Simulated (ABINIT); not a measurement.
**TaRu in ABINIT: convergence with smearing width**

Input of the first run (smearing width 0.272 eV); the others differ in this setting and in those tied to it:

run.abi

```
pp_dirpath "./"
pseudos "Ta.GGA_PBE-JTH.xml, Ru.GGA_PBE-JTH.xml"

acell 3*1.0 Angstrom
rprim
     3.0530000000     0.0000000000     0.0000000000
     0.0000000000     3.0530000000     0.0000000000
     0.0000000000     0.0000000000     3.3890000000
ntypat 2
znucl 73 44
natom 2
typat 1 2
xcart
     1.5265000000     1.5265000000     1.6945000000
     0.0000000000     0.0000000000     0.0000000000 Angstrom

ecut 23.0
pawecutdg 45.0

kptopt 1
ngkpt 9 9 8
nshiftk 1
shiftk 0.0 0.0 0.0

ixc -497498
usekden 1
pawxcdev 0

nband 19
occopt 4
tsmear 0.00999582

nstep 100
tolvrs 1.0e-7

iomode 3
prtwf 0
prtden 0
prteig 0
prtebands 0
```

Potentials or basis: JTH PAW PBE v2.0.

The run is started by

```console
$ abinit run.abi > log 2>&1
```

Hardware: 1 thread of Arm Neoverse V2, with other jobs on the host.

| smearing width | energy less the tightest run (meV/atom) | pressure (GPa) | SCF cycles | CPU time (s) | peak memory (GiB) |
| --- | --- | --- | --- | --- | --- |
| 0.272 eV | -3.50 | -0.58 | 16 | 180 | 0.16 |
| 0.2 eV | -1.59 | -0.60 | 16 | 180 | 0.16 |
| 0.136 eV | -0.41 | -0.57 | 16 | 180 | 0.16 |
| 0.1 eV | -0.11 | -0.55 | 16 | 180 | 0.16 |
| 0.05 eV | -0.02 | -0.55 | 17 | 190 | 0.16 |
| 0.025 eV | 0.00 | -0.58 | 17 | 180 | 0.16 |
| 0.01 eV | 0.00 | -0.60 | 16 | 170 | 0.16 |

Against the tightest run, the energy stays within 1 meV/atom from 0.136 eV on; the pressure stays within 0.1 GPa from 0.272 eV on. Narrower smearing needs a denser k mesh, so at a fixed mesh the narrowest width isn't the most accurate. The tightest run that finished is the yardstick and may itself not be fully converged.

Caveat, for the tightest run too: the PAW data sets were made with another functional, which shifts forces and pressure a little. Spin-orbit coupling is left out, which matters for the levels of Ta.
